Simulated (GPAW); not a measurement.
# SrAlSiH (P3m1) in GPAW: electron localisation function with optPBE-vdW

Aim: the electron localisation function of SrAlSiH with optPBE-vdW.

Program: GPAW 26.7.0. These are calculated values, not measurements. Logs are shortened: lines on timing, memory, paths and dates and some standing lists are left out, and cuts for length are marked. The log counts tension as positive stress, the text compression.

### Step 1. The structure

Symmetry: P3m1, No. 156, trigonal system. Conventional cell: a = 4.229 Å, b = 4.229 Å, c = 4.965 Å, α = 90.00°, β = 90.00°, γ = 120.00°. Sr (site symmetry 3m) has 3 H at 2.50 Å as nearest neighbours. Si (site symmetry 3m) is surrounded by 3 Al at 2.49 Å. Al (site symmetry 3m) is surrounded by 1 H at 1.75 Å. H (site symmetry 3m) has 1 Al at 1.75 Å as nearest neighbours.

The cell comes from a database or a generator and needn't be the stable form of this composition.

### Step 2. Electron localisation function, optPBE-vdW

The input, run.py:

```python
from ase.dft.bandgap import bandgap
from ase.io import read, write
from ase.units import Bohr
from gpaw import GPAW, PW
from gpaw.elf import elf_from_dft_calculation

atoms = read('SrAlSiH.cif')

calc = GPAW(mode=PW(510),
            xc={'name': 'optPBE-vdW', 'backend': 'libvdwxc'},
            kpts={'size': (3, 3, 3), 'gamma': True},
            occupations={'name': 'fermi-dirac', 'width': 0.01},
            nbands=20,
            convergence={'density': 1e-05, 'energy': 1e-05},
            mixer={'backend': 'pulay'},
            maxiter=150,
            txt='gpaw.txt')
atoms.calc = calc
energy = atoms.get_potential_energy()
forces = atoms.get_forces()
calc.write('gs.gpw')
write('result.traj', atoms)
print(f'Energy: {energy:.6f} eV')
print('Forces (eV/A):')
print(forces.round(4))
print('Fermi level:', round(calc.get_fermi_level(), 4), 'eV')
print(f'Gap: {bandgap(calc)[0]:.4f} eV, direct: {bandgap(calc, direct=True)[0]:.4f} eV')

# fields on the real-space grid
write('density.cube', atoms, data=calc.get_pseudo_density() * Bohr**3)
write('potential.cube', atoms, data=calc.get_electrostatic_potential())
write('elf.cube', atoms, data=elf_from_dft_calculation(calc).data)
```

The input, SrAlSiH.cif:

```cif
data_SrAlSiH
_cell_length_a 4.22939071
_cell_length_b 4.22939071
_cell_length_c 4.96478400
_cell_angle_alpha 90.00000000
_cell_angle_beta 90.00000000
_cell_angle_gamma 120.00000000
_space_group_name_H-M_alt 'P3m1'
_space_group_name_Hall 'P 3 -2"'
_space_group_IT_number 156
loop_
_space_group_symop_operation_xyz
'x,y,z'
'-y,x-y,z'
'-x+y,-x,z'
'-y,-x,z'
'-x+y,y,z'
'x,x-y,z'
loop_
_atom_site_label
_atom_site_type_symbol
_atom_site_symmetry_multiplicity
_atom_site_Wyckoff_symbol
_atom_site_fract_x
_atom_site_fract_y
_atom_site_fract_z
_atom_site_occupancy
Sr1 Sr 1 a 0.0000000000 0.0000000000 0.0001850000 1
Si1 Si 1 b 0.3333333333 0.6666666667 0.5547350000 1
Al1 Al 1 c 0.6666666667 0.3333333333 0.4604260000 1
H1 H 1 c 0.6666666667 0.3333333333 0.1076540000 1
```

Potentials or basis: GPAW PAW data sets (gpaw-data 1.2.1), pw.

On the command line:

```console
$ OMP_NUM_THREADS=1 python run.py
```

gpaw.txt:

```text
__  _  _
 | _ |_)|_||  |
 |__||  | ||/\| - 26.7.0

Input parameters:
  mode=PW(ecut=510.0),
  convergence={'density': 1e-05, 'energy': 1e-05},
  kpts=MonkhorstPack(size=(3, 3, 3), gamma=True),
  maxiter=150,
  mixer=Pulay(name='pulay', nmaxold=16, beta=0.08, weight=20.0, sigma=0.015, g_ss=None),
  nbands=20,
  occupations=Occupations(name='fermi-dirac', width=0.01),
  xc=XC(name='optPBE-vdW', backend='libvdwxc')

Diagonalizing LCAO Hamiltonian
Converting LCAO to pw mode

         Si
             Al

             H
       Sr

Atoms  # Å, Bohr magnetons
|   | symbol |         x |        y |        z |    initial magnetic moments |
|---|--------|-----------|----------|----------|-----------------------------|
| 0 |     Sr |  0.000000 | 0.000000 | 0.000918 | ( 0.0000,  0.0000,  0.0000) |
| 1 |     Si | -0.000000 | 2.441840 | 2.754139 | ( 0.0000,  0.0000,  0.0000) |
| 2 |     Al |  2.114695 | 1.220920 | 2.285916 | ( 0.0000,  0.0000,  0.0000) |
| 3 |      H |  2.114695 | 1.220920 | 0.534479 | ( 0.0000,  0.0000,  0.0000) |

Unit cell  # Å
| periodic |         x |        y |        z |  lengths |     angles |
|----------|-----------|----------|----------|----------|------------|
|      yes |  4.229391 | 0.000000 | 0.000000 | 4.229391 |  90.000000 |
|      yes | -2.114695 | 3.662760 | 0.000000 | 4.229391 |  90.000000 |
|      yes |  0.000000 | 0.000000 | 4.964784 | 4.964784 | 120.000000 |

Number of symmetries: 6
Symmetry operations  # r_c * U_cc + t_c -> r_c
|   | kind |            matrix            |
|---|------|------------------------------|
| 0 |  σ   |  1, 1, 0,  0,-1, 0,  0, 0, 1 |
| 1 |  E   |  1, 0, 0,  0, 1, 0,  0, 0, 1 |
| 2 |  C3  |  0, 1, 0, -1,-1, 0,  0, 0, 1 |
| 3 |  σ   |  0,-1, 0, -1, 0, 0,  0, 0, 1 |
| 4 |  σ   | -1, 0, 0,  1, 1, 0,  0, 0, 1 |
| 5 |  C3  | -1,-1, 0,  1, 0, 0,  0, 0, 1 |

BZ-sampling:
  Number of BZ points: 27
  Number of IBZ points: 7

  Monkhorst-Pack size: [3, 3, 3]
  Monkhorst-Pack shift: [0, 0, 0]

K-points  # in reciprocal-cell coordinates
|   |                                coordinates |     weight |
|---|--------------------------------------------|------------|
| 0 | (  0.00000000,   0.00000000,   0.00000000) | 0.03703704 |
| 1 | (  0.00000000,   0.00000000,   0.33333333) | 0.07407407 |
| 2 | (  0.33333333,   0.00000000,  -0.33333333) | 0.22222222 |
| 3 | (  0.33333333,   0.00000000,   0.00000000) | 0.22222222 |
| 4 | (  0.33333333,   0.00000000,   0.33333333) | 0.22222222 |
| 5 | (  0.33333333,   0.33333333,   0.00000000) | 0.07407407 |
| 6 | (  0.33333333,   0.33333333,   0.33333333) | 0.14814815 |

Plane wave coefficients: 2040
Cutoff: 510.0 eV

Spin-components: 1 (collinear spins)
Bands:           20
Projectors:      18
Spin-degeneracy: 2
Datatype:        complex128

Parallelization:
  kpt:    1
  domain: 1
  band:   1

Density:
  Valence electrons: 18.0
  Components: 1
  Grid points: [24 24 27]
  Charge: 0.0  # |e|

Potential:
  Grid points: [24 24 27]

species:
  Sr:
    name:    Strontium
    Z:       38.0
    valence: 10
    core:    28
    charge:  0.0  # [|e|]
    compensation charges:
      type: gauss
      rc: 0.40  # [Å]
      lmax: 2
    cutoffs:
      filter: 2.39  # [Å]
      core: 1.85  # [Å]
    projectors
    | kind |    occ | energy [eV] | rcut [Å] |
    |------|--------|-------------|----------|
    |   4s |  2.000 |     -40.883 |    1.291 |
    |   5s |  2.000 |      -3.525 |    1.291 |
    |   4p |  6.000 |     -22.826 |    1.291 |
    |    p |        |       4.386 |    1.291 |
    |    d |        |       0.000 |    1.254 |

    Using partial waves for Sr as LCAO basis

  Si:
    name:    Silicon
    Z:       14.0
    valence: 4
    core:    10
    charge:  0.0  # [|e|]
    compensation charges:
      type: gauss
      rc: 0.33  # [Å]
      lmax: 2
    cutoffs:
      filter: 1.86  # [Å]
      core: 2.06  # [Å]
    projectors
    | kind |    occ | energy [eV] | rcut [Å] |
    |------|--------|-------------|----------|
    |   3s |  2.000 |     -10.812 |    1.058 |
    |   3p |  2.000 |      -4.081 |    1.058 |
    |    s |        |      16.399 |    1.058 |
    |    p |        |      23.130 |    1.058 |
    |    d |        |       0.000 |    1.058 |

    Using partial waves for Si as LCAO basis

  Al:
    name:    Aluminium
    Z:       13.0
    valence: 3
    core:    10
    charge:  0.0  # [|e|]
    compensation charges:
      type: gauss
      rc: 0.34  # [Å]
      lmax: 2
    cutoffs:
      filter: 1.91  # [Å]
      core: 2.36  # [Å]
    projectors
    | kind |    occ | energy [eV] | rcut [Å] |
    |------|--------|-------------|----------|
    |   3s |  2.000 |      -7.753 |    1.085 |
    |   3p |  1.000 |      -2.712 |    1.085 |
    |    s |        |      19.459 |    1.085 |
    |    p |        |      24.499 |    1.085 |
    |    d |        |       0.000 |    1.085 |

    Using partial waves for Al as LCAO basis

  H:
    name:    Hydrogen
    Z:       1.0
    valence: 1
    core:    0
    charge:  0.0  # [|e|]
    compensation charges:
      type: gauss
      rc: 0.15  # [Å]
      lmax: 2
    cutoffs:
      filter: 0.85  # [Å]
      core: 0.53  # [Å]
    projectors
    | kind |    occ | energy [eV] | rcut [Å] |
    |------|--------|-------------|----------|
    |   1s |  1.000 |      -6.494 |    0.476 |
    |    s |        |      20.717 |    0.476 |
    |    p |        |       0.000 |    0.476 |

    Using partial waves for H as LCAO basis

Reference energy: -100999.027685  # eV

eigensolver:
  PPCG
  Converge bands: occupied
  niter=2

density mixing:
  Pulay-Mixer
  Linear mixing parameters: 0.08
  Old densities: 16
  Fourier metric: weight=20.0, sigma=0.015

occupation numbers:
  Fermi-Dirac:
    width: 0.0100  # eV

poisson solver:
  ecut: 4080.0  # eV

xc functional:
  name: vdW-optPBE with libvdwxc
  Mode: serial
  Semilocal: GGA_X_OPTPBE_VDW+LDA_C_PW with 2 nearest neighbor stencil
  Corresponding non-local functional: vdW-DF
  Local blocksize: 48 x 48 x 54
  PAW datasets: PBE

convergence criteria:
- Maximum integral of absolute [dens]ity change: 1e-05 electrons / valence electron
- Maximum [total energy] change in last 3 cyles: 1e-05 eV / valence electron
- Maximum integral of absolute [eigenst]ate change: 4e-08 eV^2 / valence electron
maximum number of iterations: 150

SCF iterations
|iter     | |      energy | eigst |  dens |
|---------|-|-------------|-------|-------|
|iter:   1| |  -49.558874 | -0.15 |       |
|iter:   2| |  -49.405388 | -2.15 | -0.92 |
|iter:   3| |  -48.980621 | -1.93 | -0.98 |
|iter:   4| |  -48.994318 | -2.97 | -1.41 |
|iter:   5| |  -48.993552 | -3.29 | -1.61 |
|iter:   6| |  -48.998382 | -4.26 | -1.91 |
|iter:   7| |  -48.997001 | -4.15 | -2.41 |
|iter:   8| |  -48.997030 | -5.72 | -2.87 |
|iter:   9| |  -48.997035c| -6.49 | -3.36 |
|iter:  10| |  -48.997039c| -6.94 | -3.59 |
|iter:  11| |  -48.997040c| -7.60c| -3.87 |
|iter:  12| |  -48.997040c| -7.83c| -4.09 |
|iter:  13| |  -48.997040c| -7.67c| -4.69 |
|iter:  14| |  -48.997040c| -8.62c| -5.11c|

Converged in 14 steps
Energy contributions relative to reference atoms: (reference = -100999.027685)

Energy contributions:
  Kinetic:          21.729325
  Coulomb:         -16.447412
  Zero:             -0.312838
  External:          0.000000
  Xc:              -53.966115
  Entropy:          -0.000000
  Spinorbit:         0.000000
  ----------------------------
  Free energy:     -48.997040
  Extrapolated:    -48.997040

dipole moment: (-7.866181, -14.612925, -19.964871)  # |e|*Ang

Fermi level: 6.007
Eigenvalues  # (at kpt = [0.000, 0.000, 0.000])
| band index |      eig [eV] | occ [0-2] |
|------------|---------------|-----------|
|          0 |       -29.903 |     2.000 |
|          1 |       -12.091 |     2.000 |
|          2 |       -11.907 |     2.000 |
|          3 |       -11.907 |     2.000 |
|          4 |        -3.987 |     2.000 |
|          5 |         0.847 |     2.000 |
[... 9 lines left out ...]
|         15 |         9.980 |     0.000 |
|         16 |        10.101 |     0.000 |
|        ... |               |           |
|         19 |        12.906 |     0.000 |

Gap: 1.407 eV
Transition (v -> c):
  (s=0, k=1, n=8, [0.00, 0.00, 0.33]) -> (s=0, k=3, n=9, [0.33, 0.00, 0.00])
Direct/indirect transitions are different
Direct gap: 1.832 eV
Transition at: (s=0, k=5, n=8, [0.33, 0.33, 0.00])

Forces  # eV/Ang
|        x |       y |        z |
|----------|---------|----------|
|  0.00000 | 0.00000 | -0.03207 |  # Sr   0
| -0.00000 | 0.00000 | -0.01170 |  # Si   1
| -0.00000 | 0.00000 |  0.01569 |  # Al   2
|  0.00000 | 0.00000 |  0.02825 |  # H    3

# Writing to gs.gpw (mode='')
```

It took 13 s on 1 thread of Arm Neoverse V1, shared host; peak memory 0.18 GiB.

These settings aren't checked as converged: the numbers below hold their error.

What came out:

```yaml
Free_energy: -48.9970 eV
Largest_force: 0.032 eV/Å
Band_gap_on_the_k_mesh: 1.41 eV, indirect (least direct gap 1.83 eV)
```

Caveat: the k mesh is coarse (spacing up to 0.57 Å⁻¹), so the values aren't converged; the PAW data sets were made with another functional, which shifts forces and pressure a little; an odd mesh through Γ misses points on the zone boundary, where band edges often lie.
